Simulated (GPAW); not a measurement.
Runs of GPAW 26.7.0 on MgS. Symmetry: P6_3mc, No. 186, hexagonal system. Conventional cell: a = 4.035 Å, b = 4.035 Å, c = 6.432 Å, α = 90.00°, β = 90.00°, γ = 120.00°. Around S (site symmetry 3m) lie 4 Mg at 2.45 to 2.47 Å. Mg (site symmetry 3m) has 4 S at 2.45 to 2.47 Å as nearest neighbours. The cell comes from a database or a generator and needn't be the stable form of this composition.

| task | level | potentials or basis | cell | k mesh | cutoff (eV) | smearing | optimizer | fmax | max steps | convergence | band path | mesh quality | gap on the mesh (eV) | pressure (GPa) | V0 of scaled cells (Å³/atom) | relaxed volume (Å³/atom) | B0 (GPa) | largest force (eV/Å) |
| --- | --- | --- | --- | --- | --- | --- | --- | --- | --- | --- | --- | --- | --- | --- | --- | --- | --- | --- |
| single point | PBEsol | PAW data sets generated in the run's folder for this functional, pw | as given | 8 × 8 × 4 | 800 | fermi-dirac 0.05 eV | - | - | - | - | - | not flagged | 3.27 | -0.3 | - | - | - | 0.04 |
| equation of state | LDA | the program's PAW data sets (release 1.2.1) made for this functional, pw | as given | 5 × 5 × 3 | 800 | fermi-dirac 0.05 eV | - | - | - | - | - | not flagged | - | - | 21.88 | - | 62 | - |
| relaxation of cell and atoms | PBEsol | PAW data sets generated in the run's folder for this functional, pw | relaxed | 5 × 5 × 3 | 800 | fermi-dirac 0.05 eV | BFGS | 0.02 eV/Å | 60 | density=1e-05 forces=0.0001 | - | not flagged | 3.29 | -0.1 | - | 22.61 | - | 0.01 |
| band structure | r2SCAN | GPAW PAW data sets (gpaw-data 1.2.1), pw | as given | 5 × 5 × 3 | 800 | fermi-dirac 0.05 eV | - | - | - | - | GMKGALHA,LM,KH | not flagged | 4.12 | 0.1 | - | - | - | 0.05 |
| dielectric tensor | LDA | the program's PAW data sets (release 1.2.1) made for this functional, pw | as given | 6 × 6 × 4 | 600 | fermi-dirac 0.001 eV | - | - | - | - | - | not flagged | 3.15 | - | - | - | - | - |
| band structure | LDA | the program's PAW data sets (release 1.2.1) made for this functional, pw | as given | 5 × 5 × 3 | 800 | fermi-dirac 0.05 eV | - | - | - | - | GMKGALHA,LM,KH | not flagged | 3.15 | (b) | - | - | - | 0.05 |
| relaxation of cell and atoms | PBEsol+D3(BJ) | PAW data sets generated in the run's folder for this functional, pw | relaxed | 5 × 5 × 3 | 800 | fermi-dirac 0.05 eV | BFGS | 0.02 eV/Å | 60 | density=1e-05 forces=0.0001 | - | not flagged | 3.43 | -0.1 | - | 21.96 | - | 0.01 |
| band structure | PBEsol | PAW data sets generated in the run's folder for this functional, pw | as given | 5 × 5 × 3 | 800 | fermi-dirac 0.05 eV | - | - | - | - | GMKGALHA,LM,KH | not flagged | 3.27 | -0.2 | - | - | - | 0.04 |
| equation of state | PBEsol | PAW data sets generated in the run's folder for this functional, pw | as given | 5 × 5 × 3 | 800 | fermi-dirac 0.05 eV | - | - | - | - | - | not flagged | - | - | 22.58 | - | 58 | - |
| relaxation of cell and atoms | PBEsol+D3 | PAW data sets generated in the run's folder for this functional, pw | relaxed | 5 × 5 × 3 | 800 | fermi-dirac 0.05 eV | BFGS | 0.02 eV/Å | 60 | density=1e-05 forces=0.0001 | - | not flagged | 3.40 | -0.1 | - | (a) | - | - |
| relaxation of cell and atoms | PBEsol+D4 | PAW data sets generated in the run's folder for this functional, pw | relaxed | 5 × 5 × 3 | 800 | fermi-dirac 0.05 eV | BFGS | 0.02 eV/Å | 60 | density=1e-05 forces=0.0001 | - | not flagged | 3.37 | 0.0 | - | (c) | - | - |

Alike in all rows: no spin polarisation.

Fill in the values left out.

(a) 22.11; (b) -2.1; (c) 22.23.

Caveats: an odd mesh through Γ misses points on the zone boundary, where band edges often lie (some runs); the real-space grid changes only in steps as the cell moves (some runs); the cell was scaled at fixed shape and fractional positions, which overstates the stiffness of a crystal with free parameters, most of all of layers and chains (some runs); the PAW data sets were made with another functional, which shifts forces and pressure a little (some runs); the long-wavelength limit can be off by a per cent or two (some runs).

Not every run made on this cell is shown here.

Timing: 11 timed runs behind this (inputs of 4 atoms) took 63 s to 15 min of wall time each (median 2.9 min), on one thread of Arm Neoverse V2. Of these: PBEsol cell relaxation, 63 s; PBEsol+D3 cell relaxation, 1.7 min; LDA band structure, 2.8 min; PBEsol equation of state, 2.9 min; LDA equation of state, 2.9 min; r2SCAN band structure, 9.2 min. The times give a sense of scale, and aren't a controlled comparison. The hosts were shared, so the times are rough.
